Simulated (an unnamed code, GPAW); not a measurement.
This is a calculation of MnBr2 for GPAW 26.7.0 (ASE script). 

run.py

```python
from ase import Atoms
from ase.dft.bandgap import bandgap
from ase.io import write
from ase.units import Bohr, GPa
from gpaw import GPAW, PW, setup_paths
from gpaw.elf import elf_from_dft_calculation

setup_paths.insert(0, '.')

atoms = Atoms(['Br', 'Br', 'Mn'],
              cell=[[3.82, 0.0, 0.0],
                    [-1.91, 3.3082170425, 0.0],
                    [0.0, 0.0, 6.19]],
              scaled_positions=[[0.6666666667, 0.3333333333, 0.75],
                                [0.3333333333, 0.6666666667, 0.25],
                                [0.0, 0.0, 0.0]],
              pbc=True)
atoms.set_initial_magnetic_moments([0.0, 0.0, 4.0])

calc = GPAW(mode=PW(600),
            xc='PBEsol',
            kpts={'size': (8, 8, 5), 'gamma': True},
            occupations={'name': 'fermi-dirac', 'width': 0.05},
            nbands=27,
            convergence={'density': 1e-05, 'energy': 1e-05},
            maxiter=150,
            txt='gpaw.txt')
atoms.calc = calc
energy = atoms.get_potential_energy()
forces = atoms.get_forces()
stress = atoms.get_stress()
calc.write('gs.gpw')
write('result.traj', atoms)
print(f'Energy: {energy:.6f} eV')
print('Forces (eV/A):')
print(forces.round(4))
print('Stress (GPa):', (stress / GPa).round(3))
print('Moments:', calc.get_magnetic_moments().round(3))
print('Fermi level:', round(calc.get_fermi_level(), 4), 'eV')
print(f'Gap: {bandgap(calc)[0]:.4f} eV, direct: {bandgap(calc, direct=True)[0]:.4f} eV')

# fields on the real-space grid
write('density.cube', atoms, data=calc.get_pseudo_density() * Bohr**3)
write('potential.cube', atoms, data=calc.get_electrostatic_potential())
write('spin.cube', atoms, data=(calc.get_pseudo_density(spin=0) - calc.get_pseudo_density(spin=1)) * Bohr**3)
write('elf.cube', atoms, data=elf_from_dft_calculation(calc).data)
```

Potentials or basis: PAW data sets generated in the run's folder for this functional, pw.

Run with:

```console
$ gpaw-setup -f PBEsol Br Mn
$ OMP_NUM_THREADS=1 python run.py
```

Q: Translate it to the unnamed code. Potentials or basis there: all-electron LAPW, scalar-relativistic.

A: As run (cutoffs and basis follow the program's own potentials, and thresholds, step limits or extra output files can differ):

input.yaml

```yaml
crystal:
  lattice:
    - [3.82, 0.0, 0.0]
    - [-1.91, 3.3082170425, 0.0]
    - [0.0, 0.0, 6.19]
  atoms:
    - { symbol: Br, position: [0.6666666667, 0.3333333333, 0.75] }
    - { symbol: Br, position: [0.3333333333, 0.6666666667, 0.25] }
    - { symbol: Mn, position: [0.0, 0.0, 0.0], spin: 4.0 }
kpoints:
  mp_grid: { grid: [8, 8, 5] }
scf:
  occupations: { method: fermi_dirac, width: 0.05 }
hamiltonian:
  xc: pbesol
  pseudopotentials: { kind: all_electron, lapw: { basis_error: 0.001 } }
magnetization:
  spin_polarized: true
output:
  forces: true
  stress: true
  eigenvalues: true
  populations: true
```

Potentials or basis: all-electron LAPW, scalar-relativistic.

Launch:

```console
$ dft run input.yaml --threads 4 --pin off --max-ram 12288MiB --backend cpu --events-out ev --progress --plain --runs-dir out
```

Both were run:

|  | GPAW | unnamed code |
| --- | --- | --- |
| Pressure | -1.2 GPa | -1.4 GPa |
| Largest force | 0.365 eV/Å | 0.399 eV/Å |
| Net moment | 5.00 μB per cell | 5.00 μB per cell |

Where the unnamed code's input types no cutoff or centring, it takes its own default and a Γ-centred mesh.

The magnetic state is the one that the start led to; the real crystal's order can differ.

Pressure is positive in compression.

Wall time with 3 atoms in the input: PBEsol single point in the unnamed code, 13 s on 4 threads, on Arm Neoverse V2. The hosts were shared with other jobs. The unnamed code was a development build.
